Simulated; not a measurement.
# YIn3: do energies and stresses tell the same story?

Method: DFT r2SCAN, scalar-relativistic, plane waves, PAW.

Plane waves to 500 eV, a k mesh through Γ of 10×10×10 on the computed 4-atom cell and Gaussian smearing (0.10 eV); no spin polarisation.

Relaxed cell: Pm-3m, a = 4.614 Å, b = 4.614 Å, c = 4.614 Å, α = 90.00°, β = 90.00°, γ = 90.00°, 4 atoms in the primitive cell. Whether it is the stable form of this composition wasn't checked.

Energies at zero smearing and pressures from the stress tensor, at volumes with shape and atoms relaxed:
```json
{"V (Å³/atom)": "23.082", "E − E(first) (meV/atom)": "0.00", "P (GPa)": "4.32"}
{"V (Å³/atom)": "23.819", "E − E(first) (meV/atom)": "-14.19", "P (GPa)": "1.98"}
{"V (Å³/atom)": "24.556", "E − E(first) (meV/atom)": "-18.49", "P (GPa)": "0.00"}
{"V (Å³/atom)": "25.292", "E − E(first) (meV/atom)": "-14.45", "P (GPa)": "-1.68"}
{"V (Å³/atom)": "26.029", "E − E(first) (meV/atom)": "-3.32", "P (GPa)": "-3.10"}
```

Question: Check P = −dE/dV between neighbouring volumes, and get the bulk modulus from the pressures alone.

Answer: With 1 eV/Å³ = 160.2 GPa:
```
middle V (Å³/atom)  −ΔE/ΔV (GPa) mean P (GPa)
            23.451         3.085         3.148
            24.187         0.937         0.986
            24.924        -0.879        -0.841
            25.661        -2.421        -2.387
```

The two differ by 0.06 GPa at most. The mean of two end pressures misses the average over a step by about ΔV² P″/12, up to 0.03 GPa here; with that taken off 0.03 GPa remains. The stress is the derivative of the free energy, not of the energy at zero smearing, and with free energies 0.00 GPa remains. Around V = 24.556 Å³/atom, the two neighbours give B = −V ΔP/ΔV = 24.556 × 3.65 / 1.473 = 60.9 GPa, against B0 = 60.6 GPa from the Birch–Murnaghan fit of the energies.

Cost: 6 runs of about 3.5 core-minutes in all, on AMD EPYC 7R43 (Zen 3) (shared hosts).